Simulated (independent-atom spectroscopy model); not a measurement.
Microprobe k-ratios of HfPOs

Material: HfPOs, density 14.754 g/cm³ (from a DFT-relaxed cell). k-ratios are calculated against notional pure-element standards by Monte Carlo with 8000 tracks; absorption is included, secondary fluorescence is not, and H to Be give no line.

Beam 25 keV at normal incidence, take-off angle 40°.

```csv
line,mass share (%),k-ratio,k / mass fraction,escaping fraction,mean depth (nm)
Hf Lα,44.7,0.434,0.97,0.92,230
P Kα,7.8,0.0337,0.43,0.29,290
Os Lα,47.6,0.464,0.98,0.94,220
```

Run: 1.1 s of CPU time on 1 thread of Intel(R) Xeon(R) Processor @ 2.60GHz (shared host), peak memory 0.87 GiB. The time includes the standards where they had not yet been cached.
